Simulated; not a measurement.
Write an ASE script for the program that does the following.

| Property | Result |
| --- | --- |
| Task | elastic constants |
| Functional | revPBE |
| Dispersion | D3(BJ) |
| Potentials or basis | built-in PAW small core |
| Cutoff | 420 eV |
| Density cutoff | 1680 eV |
| k mesh | 7 × 7 × 7 |
| Occupations | methfessel-paxton, width 0.001 eV |
| Spin | no spin polarisation |
| Hubbard terms | Ru d U = 1 eV |
| Driver | calculator |
| Double counting | amf |
| Delta | 0.003 |
| Hubbard projectors | ortho-atomic (the default) |
| Atoms under strain | clamped |

The structure of SiRu lies in SiRu.cif:

```cif
data_SiRu
_cell_length_a 2.91612407
_cell_length_b 2.91612407
_cell_length_c 2.91612407
_cell_angle_alpha 90.00000000
_cell_angle_beta 90.00000000
_cell_angle_gamma 90.00000000
_space_group_name_H-M_alt 'P1'
_space_group_name_Hall 'P 1'
_space_group_IT_number 1
loop_
_space_group_symop_operation_xyz
'x,y,z'
loop_
_atom_site_label
_atom_site_type_symbol
_atom_site_symmetry_multiplicity
_atom_site_Wyckoff_symbol
_atom_site_fract_x
_atom_site_fract_y
_atom_site_fract_z
_atom_site_occupancy
Ru1 Ru 1 a 0.0000000000 0.0000000000 0.0000000000 1
Si1 Si 1 a 0.5000000000 0.5000000000 0.5000000000 1
```

The cell comes from a database or a generator and needn't be the stable form of this composition.

One way to write it, as run:

run.py

```python
import json

import ase.io
import numpy as np
from ase.calculators.calculator import CalculationFailed, Calculator
from ase.stress import full_3x3_to_voigt_6_stress
from ase.units import GPa

import dft as az

class DftCalculator(Calculator):
    implemented_properties = ["energy", "free_energy", "forces", "stress", "magmom"]

    def calculate(self, atoms, properties, system_changes):
        super().calculate(atoms, properties, system_changes)
        structure = atoms.copy()
        structure.set_constraint()
        structure.set_momenta(None)
        structure.set_masses(None)
        outcome = (
            az.Crystal.from_ase(structure)
            .calculation()
            .basis(xc_grid=2, precision="f64")
            .kpoints(7, 7, 7)
            .functional("revpbe", dispersion="d3bj")
            .pseudopotentials(kind="paw", core="small")
            .hubbard(double_counting="amf")
            .hubbard("Ru", "d", u_eff=1.0)
            .scf(tolerance=2e-10)
            .occupations(method="methfessel_paxton", width=0.001)
            .eigensolver(kind="davidson")
            .forces()
            .stress()
            .run(threads=2)
        )
        if not outcome.report["converged"]:
            raise CalculationFailed("SCF not converged")
        report = outcome.report
        self.results = {
            "free_energy": report["lagrangian_ev"],
            "energy": report["lagrangian_ev"],
            "forces": np.array(report["forces_ev_ang"]),
            "stress": -GPa * full_3x3_to_voigt_6_stress(report["stress_gpa"]),
            "magmom": report["magnetization_mub"],
        }

np.set_printoptions(precision=5, suppress=True, linewidth=110)
atoms = ase.io.read("SiRu.cif")
atoms.info.pop("occupancy", None)
atoms.calc = DftCalculator()
cell = atoms.cell[:].copy()
pairs = [(0, 0), (1, 1), (2, 2), (1, 2), (0, 2), (0, 1)]
C = np.zeros((6, 6))
for j, (a, b) in enumerate(pairs):
    stress = []
    for e in (0.003, -0.003):
        strain = np.eye(3)
        strain[a, b] += e if a == b else e / 2
        strain[b, a] = strain[a, b]
        atoms.set_cell(cell @ strain, scale_atoms=True)
        stress.append(atoms.get_stress())
    C[:, j] = (stress[0] - stress[1]) / (2 * 0.003) / GPa
print("clamped-ion stress-strain coefficients (GPa, Voigt)", C.round(1), sep="\n")
print(f"Voigt bulk modulus {(C[:3, :3].sum()) / 9:.1f} GPa")
json.dump({"C": C.tolist()}, open("results.json", "w"))
```

Potentials or basis: built-in PAW small core.

The run is started by

```console
$ python run.py
```

It gave:

```json
{"Clamped-ion elastic constants C11, C12, C44": "453, 160, -192 GPa", "Voigt bulk modulus": "258 GPa"}
```

Caveat: the potentials were made for another functional, which shifts forces and pressure; the elastic tensor has a negative eigenvalue, so either the cell is unstable as it stands or the mesh is too thin; the U is typed as a test and isn't derived for this compound.

Wall time 15 s on 2 threads of Arm Neoverse V1, on a shared host, peak memory 0.43 GiB.
